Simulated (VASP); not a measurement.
# TiNi (P2_1/m) in VASP: relaxation of cell and atoms with LDA

Aim: the relaxation of cell and atoms of TiNi with LDA.

Program: VASP 6.6.1. These are calculated values, not measurements. Logs are shortened: lines on timing, memory, paths and dates and some standing lists are left out, and cuts for length are marked.

## 1. The structure

Symmetry: P2_1/m, No. 11, monoclinic system. Conventional cell: a = 2.884 Å, b = 4.106 Å, c = 4.667 Å, α = 90.00°, β = 97.94°, γ = 90.00°. Around Ti (site symmetry m) lie 7 Ni at 2.51 to 2.62 Å and 2 Ti at 2.88 Å. Ni (site symmetry m) has 7 Ti at 2.51 to 2.62 Å and 4 Ni at 2.61 to 2.88 Å as nearest neighbours.

## 2. Relaxation of cell and atoms, LDA

The input, INCAR:

```
SYSTEM = TiNi
PREC     = Accurate       ! precision mode
ENCUT    = 600            ! plane-wave cutoff, eV
EDIFF    = 1E-6           ! SCF threshold, eV
ISMEAR   = 1              ! smearing method
SIGMA    = 0.1            ! smearing width, eV
LREAL    = .FALSE.        ! projectors in reciprocal space
LASPH    = .TRUE.         ! aspherical terms in the spheres
NELM     = 80             ! most SCF steps
ALGO     = Normal         ! electronic algorithm
ISIF     = 3              ! what is computed and relaxed
LWAVE    = .FALSE.        ! write WAVECAR
LCHARG   = .FALSE.        ! write CHGCAR
IBRION   = 2              ! ionic algorithm
NSW      = 90             ! ionic steps
EDIFFG   = -0.01          ! ionic threshold
KPAR     = 2
```

The input, KPOINTS:

```
regular mesh
0
G
  14 10 8
  0 0 0
```

The input, POSCAR:

```
TiNi
1.0
    2.8837000000      0.0000000000      0.0000000000
    0.0000000000      4.1062000000      0.0000000000
   -0.6445746915      0.0000000000      4.6226773873
Ti Ni
2 2
Direct
    0.4113000000      0.7500000000      0.7184000000
    0.5887000000      0.2500000000      0.2816000000
    0.9613000000      0.2500000000      0.8252000000
    0.0387000000      0.7500000000      0.1748000000
```

Potentials or basis: VASP PAW LDA potentials, release 64 (Ti_sv, Ni).

Started as:

```console
> cat potpaw_LDA.64/Ti_sv/POTCAR potpaw_LDA.64/Ni/POTCAR > POTCAR
> mpirun -np 2 vasp_std > vasp.out
```

OUTCAR:

```text
SYSTEM = TiNi
   PREC = Accurate
   ENCUT = 600
   EDIFF = 1E-6
   ISMEAR = 1
   LREAL = .FALSE.
   LASPH = .TRUE.
   NELM = 80
   ISIF = 3
   IBRION = 2
   NSW = 90
   EDIFFG = -0.01

 ion  position               nearest neighbor table
   1  0.411  0.750  0.718-   4 2.51   3 2.52   3 2.52   4 2.60   3 2.60   3 2.60   4 2.62
   2  0.589  0.250  0.282-   3 2.51   4 2.52   4 2.52   3 2.60   4 2.60   4 2.60   3 2.62
   3  0.961  0.250  0.825-   2 2.51   1 2.52   1 2.52   2 2.60   1 2.60   1 2.60   4 2.61   4 2.61
                             2 2.62
   4  0.039  0.750  0.175-   1 2.51   2 2.52   2 2.52   1 2.60   2 2.60   2 2.60   3 2.61   3 2.61
                             1 2.62

  LATTYP: Found a simple monoclinic cell.
 ALAT       =     2.8837000000
 B/A-ratio  =     1.4239345286
 C/A-ratio  =     1.6185456185
 COS(beta)  =    -0.1381014465

  Lattice vectors:

 A1 = (   2.8837000000,   0.0000000000,   0.0000000000)
 A2 = (   0.0000000000,   4.1062000000,   0.0000000000)
 A3 = (  -0.6445746915,   0.0000000000,   4.6226773873)

Analysis of symmetry for initial positions (statically):
=====================================================================
 Subroutine PRICEL returns:
 Original cell was already a primitive cell.

 Routine SETGRP: Setting up the symmetry group for a
 simple monoclinic supercell.

 Subroutine GETGRP returns: Found  4 space group operations
 (whereof  2 operations were pure point group operations)
 out of a pool of  4 trial point group operations.

The static configuration has the point symmetry S_2 .
 The point group associated with its full space group is C_2h.

Analysis of symmetry for dynamics (positions and initial velocities):
=====================================================================
 Subroutine PRICEL returns:
 Original cell was already a primitive cell.

 Routine SETGRP: Setting up the symmetry group for a
 simple monoclinic supercell.

 Subroutine GETGRP returns: Found  4 space group operations
 (whereof  2 operations were pure point group operations)
 out of a pool of  4 trial point group operations.

The dynamic configuration has the point symmetry S_2 .
 The point group associated with its full space group is C_2h.

 Subroutine INISYM returns: Found  4 space group operations
 (whereof  2 operations are pure point group operations),
 and found     1 'primitive' translations

----------------------------------------------------------------------------------------

                                     Primitive cell

  volume of cell :      54.7373
[... 114 lines left out ...]
  volume/ion in A,a.u.               =      13.68        92.35
  Fermi-wavevector in a.u.,A,eV,Ry     =   1.522175  2.876493 31.524910  2.317015
  Thomas-Fermi vector in A             =   2.630790
   LORBIT       =      0    0 simple, 1 ext, 2 COOP (PROOUT), +10 PAW based schemes
   GGA     = CA    functional components
   LHFCALC =     F    Hartree Fock is set to
   AEXX    =    0.0000 exact exchange contribution
   IVDW    =     0    specifies the selected vdW correction
   LEPSILON=     F    determine dielectric tensor
   LRPA    =     F    only Hartree local field effects (RPA)
 conjugate gradient relaxation of ions
 non-spin polarized calculation
 Methfessel and Paxton  Order N= 1 SIGMA  =   0.10
  energy-cutoff  :      600.00
  volume of cell :       54.74
 maximum number of plane-waves:      1852
   NGX = 11   NGY = 17   NGZ = 19

--------------------------------------- Ionic step        1  -------------------------------------------

 number of electron      44.0000008 magnetization

 Free energy of the ion-electron system (eV)
  ---------------------------------------------------
  ext. energy  EPLUGINS =         0.00000000
  ---------------------------------------------------
  free energy    TOTEN  =       -31.82162081 eV

  energy without entropy =      -31.82298261  energy(sigma->0) =      -31.82207474

------------------------ aborting loop because EDIFF is reached ----------------------------------------

  FORCE on cell =-STRESS in cart. coord.  units (eV):
  Direction    XX          YY          ZZ          XY          YZ          ZX
  --------------------------------------------------------------------------------------
  -------------------------------------------------------------------------------------
  Total       -3.2593423     -4.4487726     -3.7496588      0.0000000      0.0000000     -0.2734985
  in kB      -95.4018492   -130.2168033   -109.7535488      0.0000000      0.0000000     -8.0053765
  external PRESSURE =    -111.7907338 kB  Pullay stress =       0.0000000 kB
[... 25 lines left out ...]
--------------------------------------- Ionic step        2  -------------------------------------------

 number of electron      44.0000011 magnetization

 E-fermi :  10.8331     XC(G=0): -13.4330

 val. band max:       10.8315256780   @ k =  -0.2143   0.2000   0.3750
 cond. band min:      10.8363702518   @ k =   0.5000   0.4000   0.2500
 fundamental gap:      0.0048445738
 Fermi energy:        10.8330729394

 k-point     1 :       0.0000    0.0000    0.0000
  band No.  band energies     occupation
      1     -45.3452      2.00000
      2     -45.2655      2.00000
      3     -22.1174      2.00000
      4     -22.0982      2.00000
      5     -21.8555      2.00000
      6     -21.7859      2.00000
[... 756 lines left out ...]
  FREE ENERGIE OF THE ION-ELECTRON SYSTEM (eV)
  ---------------------------------------------------
  free  energy   TOTEN  =       -31.9592402052 eV

  energy  without entropy=      -31.9603449278  energy(sigma->0) =      -31.95960845

[... ionic steps 4 to 35 ...]

--------------------------------------- Ionic step       36  -------------------------------------------

 number of electron      43.9999993 magnetization

------------------------ aborting loop because EDIFF is reached ----------------------------------------
[... 71 lines left out ...]
--------------------------------------- Ionic step       38  -------------------------------------------

 number of electron      43.9999995 magnetization

 Free energy of the ion-electron system (eV)
  ---------------------------------------------------
  ext. energy  EPLUGINS =         0.00000000
  ---------------------------------------------------
  free energy    TOTEN  =       -31.97765809 eV

  energy without entropy =      -31.97883227  energy(sigma->0) =      -31.97804948

 E-fermi :   9.7472     XC(G=0): -12.9899

 val. band max:        9.7444920124   @ k =  -0.1429   0.2000   0.2500
 cond. band min:       9.7497876782   @ k =  -0.1429   0.1000   0.1250
 fundamental gap:      0.0052956658
 Fermi energy:         9.7471889639

 k-point     1 :       0.0000    0.0000    0.0000
  band No.  band energies     occupation
      1     -46.5378      2.00000
      2     -46.4863      2.00000
      3     -23.2608      2.00000
      4     -23.2276      2.00000
      5     -23.0851      2.00000
      6     -23.0081      2.00000
[... 718 lines left out ...]
  FREE ENERGIE OF THE ION-ELECTRON SYSTEM (eV)
  ---------------------------------------------------
  free  energy   TOTEN  =       -31.9776580902 eV

  energy  without entropy=      -31.9788322714  energy(sigma->0) =      -31.97804948

 reached required accuracy - stopping structural energy minimisation
```

CONTCAR:

```text
TiNi
   1.00000000000000
     2.8596040128405291    0.0000000000000000   -0.1228640340007270
     0.0000000000000000    3.9300852735291492    0.0000000000000000
    -0.8343848626421858    0.0000000000000000    4.6124161268714996
  Ti              Ni
     2     2
Direct
     0.3830095593981435    0.7500000000000000    0.7152601016402682
     0.6169904406018565    0.2500000000000000    0.2847398983597318
     0.9340228159448043    0.2500000000000000    0.8288656999113112
     0.0659771840551955    0.7500000000000000    0.1711343000886890

  0.00000000E+00  0.00000000E+00  0.00000000E+00
  0.00000000E+00  0.00000000E+00  0.00000000E+00
  0.00000000E+00  0.00000000E+00  0.00000000E+00
  0.00000000E+00  0.00000000E+00  0.00000000E+00
```

Wall time 47 min (2 MPI ranks of AMD EPYC 9R45 (Zen 5), shared host); peak memory 0.62 GiB.

What came out:

```yaml
Free_energy: -31.9777 eV
Relaxed_volume: 12.86 Å³/atom
Relaxed_cell: a = 2.862 Å, b = 3.930 Å, c = 4.687 Å, α = 90.00°, β = 102.71°, γ = 90.00°
Space_group_after_relaxing_to_0.05_Å: P2_1/m (No. 11)
Energy_gained_by_relaxing: 39.0 meV/atom
Ionic_steps: 38
Pressure_after_relaxing: 0.0 GPa
Largest_force_after_relaxing: 0.007 eV/Å
Band_gap_on_the_k_mesh: none (metal or under the smearing width)
```

Forces on the atoms (eV/Å):
```
Ti  -0.001  0.000  0.007
Ti   0.001  0.000 -0.007
Ni  -0.002  0.000  0.004
Ni   0.002  0.000 -0.004
```

Step by step:
```
step  energy change (eV)  largest force (eV/Å)  pressure (GPa)  volume (Å³)
   1              0.0000                0.1902          -11.18        54.74
   2              0.0419                0.5602           16.71        47.51
   3             -0.1376                0.1617           -0.06        51.19
   4             -0.1376                0.1679            0.16        51.12
   5             -0.1422                0.0773            0.13        51.10
   6             -0.1441                0.0968            0.13        51.06
   7             -0.1441                0.0820            0.22        51.07
   8             -0.1455                0.0774           -0.15        51.20
   9             -0.1466                0.0756           -0.94        51.50
  10             -0.1471                0.0692           -0.92        51.47
  11             -0.1482                0.0662           -0.35        51.39
  12             -0.1475                0.1361            0.66        51.21
  13             -0.1484                0.0861           -0.03        51.33
  14             -0.1489                0.0771           -0.04        51.31
  15             -0.1503                0.0575            0.22        51.26
  16             -0.1517                0.0515            0.62        51.14
  17             -0.1525                0.0391           -0.11        51.35
  18             -0.1525                0.0388           -0.19        51.38
  19             -0.1528                0.0337           -0.27        51.39
  20             -0.1535                0.0246           -0.27        51.42
  21             -0.1543                0.0249           -0.38        51.47
  22             -0.1547                0.0286            0.21        51.30
  23             -0.1547                0.0291            0.15        51.29
  24             -0.1547                0.0298            0.29        51.27
  25             -0.1550                0.0251            0.38        51.25
  26             -0.1553                0.0327            0.49        51.22
  27             -0.1556                0.0431           -0.09        51.40
  28             -0.1556                0.0435           -0.11        51.40
  29             -0.1558                0.0290           -0.09        51.41
  30             -0.1560                0.0120           -0.05        51.44
  31             -0.1560                0.0103           -0.11        51.41
  32             -0.1560                0.0054            0.31        51.32
  33             -0.1560                0.0078            0.14        51.37
  34             -0.1560                0.0080            0.20        51.37
  35             -0.1560                0.0087            0.22        51.39
  36             -0.1560                0.0095            0.13        51.40
  37             -0.1560                0.0052            0.10        51.41
  38             -0.1560                0.0074           -0.03        51.43
```

Final structure:
```xyz
4
Lattice="2.8596 0.0000 -0.1229 0.0000 3.9301 0.0000 -0.8344 0.0000 4.6124" Properties=species:S:1:pos:R:3 pbc="T T T"
Ti    0.4985    2.9476    3.2520
Ti    1.5268    0.9825    1.2375
Ni    1.9793    0.9825    3.7083
Ni    0.0459    2.9476    0.7812
```

Levels at points of the mesh, in eV from the Fermi level:
| k point | band 20 | band 21 | band 22 | band 23 | band 24 | band 25 |
| --- | --- | --- | --- | --- | --- | --- |
| (0.00, 0.00, 0.00) | -1.76 | -0.49 | 0.15 | 0.43 | 0.50 | 1.79 |
| (0.50, 0.00, 0.00) | -1.38 | -1.22 | -0.62 | -0.08 | 0.58 | 1.21 |
| (0.00, 0.50, 0.00) | -1.78 | -0.75 | -0.75 | 0.49 | 0.49 | 1.21 |
| (0.50, 0.50, 0.00) | -0.99 | -0.51 | -0.51 | -0.15 | -0.15 | 0.84 |
| (0.00, 0.00, 0.50) | -1.87 | -0.79 | 0.11 | 0.13 | 0.68 | 0.70 |
| (0.50, 0.00, 0.50) | -1.32 | -1.01 | -0.51 | 0.15 | 0.78 | 0.92 |
| (0.00, 0.50, 0.50) | -1.85 | -1.23 | -1.23 | 0.27 | 0.27 | 1.45 |
| (0.50, 0.50, 0.50) | -0.88 | -0.05 | -0.05 | 0.31 | 0.31 | 0.62 |
